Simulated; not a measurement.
The system is MnCuO2 (Crednerite).

```xyz
4
Lattice="2.7650 -1.4420 0.0000 2.7650 1.4420 0.0000 -1.4867 0.0000 5.7075" Properties=species:S:1:pos:R:3 pbc="T T T"
Cu    2.0216    0.0000    2.8538
Mn    0.0000    0.0000    0.0000
O     1.9554    0.0000    4.8914
O     2.0879    0.0000    0.8162
```

Base run:

- Program: an electronic-structure code
- Functional: PBEsol
- Potentials or basis: built-in PAW
- Cutoff: 420 eV (not typed: the program's choice for these potentials)
- k mesh: 10 × 10 × 5
- Occupations: fermi-dirac, width 0.05 eV
- Spin: no spin polarisation

Its results: band gap on the k mesh none (metal or under the smearing width); pressure -0.1 GPa; largest force 4.349 eV/Å.

Task: The run is repeated on the same cell with these changes: spin from no spin polarisation to collinear spin, ferromagnetic start. What comes out?

Result: Band gap on the k mesh none (metal or under the smearing width); pressure 14.0 GPa; net moment 3.77 μB per cell; site moments Cu +0.03; Mn +2.82; O +0.08 μB; largest force 5.966 eV/Å.

Caveats: the cell's inner coordinates are idealised or old, which leaves forces on the atoms; semilocal functionals often make such compounds metallic where correlation or magnetic order opens a gap, which also shifts bond lengths; the PAW data sets come from PBE, with cores solved anew for the run's functional, which leaves a small shift of forces and pressure.

Time and hardware: of two timed runs behind this (PBEsol single point; inputs of 4 atoms), the shorter needed 6 s of wall time and the longer 15 s, on 2 threads of Arm Neoverse V2. Launch command: `dft run input.yaml --threads 2 --pin off --max-ram 5632MiB --backend cpu --events-out ev --progress --plain --runs-dir out`. The hosts were shared, and the program was a development build.
